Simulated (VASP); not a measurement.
# ZrS₂: options of its dispersion term

ZrS₂, P-3m1 (no. 164), 3 atoms in the cell. PBE with TS; PAW potentials Zr_sv, S (PBE set). VASP 6.6.1.

Wanted: energy within 2 meV/atom; pressure within 0.1 GPa.

POSCAR:
```
ZrS2
1.0
    3.6913825498      0.0000000000      0.0000000000
   -1.8456912749      3.1968310632      0.0000000000
    0.0000000000      0.0000000000      6.0410770100
Zr S
1 2
Direct
    0.0000000000      0.0000000000      0.0000000000
    0.3333333333      0.6666666667      0.2379099700
    0.6666666667      0.3333333333      0.7620900300
```

## Inputs of the Tkatchenko-Scheffler term

| Inputs of the Tkatchenko-Scheffler term | Energy less reference (meV/atom) | Pressure (GPa) | SCF iterations | Time (s) |
|---|---|---|---|---|
| default | 0.0 | -1.21 | 15 | 23 |
| VDW_RADIUS = 15 | 6.0 | -1.13 | 15 | 20 |
| VDW_RADIUS = 100 | -0.2 | -1.22 | 15 | 18 |
| VDW_SR = 0.9 | -42.0 | -1.35 | 15 | 18 |
| VDW_D = 15.0 | -19.4 | -1.33 | 15 | 17 |

Chosen: default; no other choice that stays within half of the tolerance saves 30 % of the time.

## The input

INCAR:
```
PREC     = Accurate       # precision mode
ENCUT    = 520            # plane-wave cutoff, eV
EDIFF    = 1E-7           # SCF threshold, eV
ISMEAR   = 0              # smearing method
SIGMA    = 0.02           # smearing width, eV
LREAL    = F              # projectors in reciprocal space
LASPH    = T              # aspherical terms in the spheres
ALGO     = Normal         # electronic algorithm
NELM     = 100            # most SCF steps
ISIF     = 2              # what is computed and relaxed
LWAVE    = F              # write WAVECAR
LCHARG   = F              # write CHGCAR
IVDW     = 2              # dispersion correction
```

KPOINTS:
```
k-points
0
Gamma
  6 6 3
```

Commands:
```
cat potpaw_PBE.64/Zr_sv/POTCAR potpaw_PBE.64/S/POTCAR > POTCAR
mpirun -np 1 vasp_std > vasp.out
```

Limits: the k mesh, the cutoff and the smearing weren't tested, and some of these options change the model, not its accuracy.

The chosen input took VASP 6.6.1 23 s on 1 core (Intel Xeon 6975P-C (Granite Rapids)), a shared host.
